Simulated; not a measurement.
Runs of the program on SiO2. Symmetry: P2_1, No. 4, monoclinic system. The conventional cell has a = 5.187 Å, b = 8.465 Å, c = 5.227 Å, α = 90.00°, β = 119.22°, γ = 90.00°. Si (site symmetry 1) is surrounded by 4 O at 1.61 to 1.62 Å. Si (site symmetry 1) is surrounded by 4 O at 1.61 to 1.62 Å. Around O (site symmetry 1) lie 2 Si at 1.61 Å. Around O (site symmetry 1) lie 2 Si at 1.62 Å. Around O (site symmetry 1) lie 2 Si at 1.62 Å. Around O (site symmetry 1) lie 2 Si at 1.62 Å. The cell comes from a database or a generator and needn't be the stable form of this composition.

```csv
task,level,cell,k mesh,cutoff (eV),gap on the mesh (eV),pressure (GPa),relaxed volume (Å³/atom),largest force (eV/Å)
single point,PBE,as given,4 × 2 × 4,420,5.40,0.1,-,0.04
relaxation of cell and atoms,r2SCAN,relaxed,6 × 3 × 6,500,(c),0.0,14.85,-
relaxation of cell and atoms,LDA,relaxed,6 × 3 × 6,420,(b),0.0,14.67,0.01
single point,PBE,as given,6 × 3 × 6,300,5.35,0.0,-,(a)
```

Alike in all rows: potentials or basis built-in PAW; no spin polarisation; smearing fermi-dirac 0.05 eV.

Problem. Fill in the values left out.

Solution. (a) 0.03; (b) 5.55; (c) 6.34.

Caveats: odd divisions of the mesh miss points on the zone boundary, where band edges often lie, so the gap on the mesh can be too wide (some runs); the plane-wave basis is chosen anew once the cell has moved, so the energies of steps on either side of that aren't comparable (some runs); the PAW data sets come from PBE, with cores solved anew for the run's functional, which leaves a small shift of forces and pressure (some runs); the pressure holds a Pulay correction of +17.6 GPa for the finite cutoff (some runs); the cutoff lies under the one recommended for these potentials (some runs).

A k mesh can miss the band edges.

Wall-clock times with 12 atoms in the input: PBE single point (2 runs), 6.1 to 10 s each; LDA cell relaxation, 7.3 min; r2SCAN cell relaxation, 12 min. They ran on 4 threads of Arm Neoverse N1. Launch command: `dft run input.yaml --threads 4 --pin off --max-ram 11264MiB --backend cpu --events-out ev --progress --plain --runs-dir out`. This isn't a like-for-like benchmark. The hosts were shared, and the program was a development build.
